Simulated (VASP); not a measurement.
Ti3Sn under changes of volume

One of the cells (18.317 Å³/atom); the others are scaled copies at fixed shape and fractional positions:

```xyz
4
Lattice="4.1845 0.0000 0.0000 0.0000 4.1845 0.0000 0.0000 0.0000 4.1845" Properties=species:S:1:pos:R:3 pbc="T T T"
Sn    0.0000    0.0000    0.0000
Ti    0.0000    2.0922    2.0922
Ti    2.0922    0.0000    2.0922
Ti    2.0922    2.0922    0.0000
```

Measurements of this composition are mostly on another form, of space group No. 194.

| Quantity | Value |
| --- | --- |
| Program | VASP 6.6.1 |
| Functional | PBEsol |
| Potentials or basis | VASP PAW PBE potentials, release 64 (Sn_d, Ti_sv) |
| Cutoff | 520 eV |
| k mesh | 7 × 7 × 7 |
| Occupations | fermi-dirac, width 0.05 eV |
| Spin | no spin polarisation |

```csv
volume (Å³/atom),energy over the lowest point (meV/atom),pressure (GPa)
16.881,5.65,3.8
17.240,0.00,1.1
17.599,0.32,-1.5
18.317,?,?
18.676,31.51,-7.6
19.035,50.41,-9.3
```

Question: What does the run at 18.317 Å³/atom give?

Answer: Energy over the lowest point 16.56 meV/atom; pressure -5.8 GPa.

Worked out: A Birch-Murnaghan fit of order 3 (a polynomial in V^(-2/3)) to the other rows has its minimum at 17.40 Å³/atom with B0 = V·E''(V) = 123 GPa and B' = 4.0. It gives 16.57 meV/atom at 18.317 Å³/atom, against the run's 16.56, and -dE/dV = -5.7 GPa, against -5.8.

Energies are extrapolated to zero smearing.

Caveats: the PAW data sets were made with another functional, which shifts forces and pressure a little.

Cost: 6 timed runs behind this (PBEsol equation of state; inputs of 4 atoms) took 28 to 31 s of wall time each (median 29 s), on one MPI rank of AMD EPYC 9R14 (Zen 4). Launch command: `mpirun -np 1 vasp_std > vasp.out`. The hosts were shared, so the times are rough.
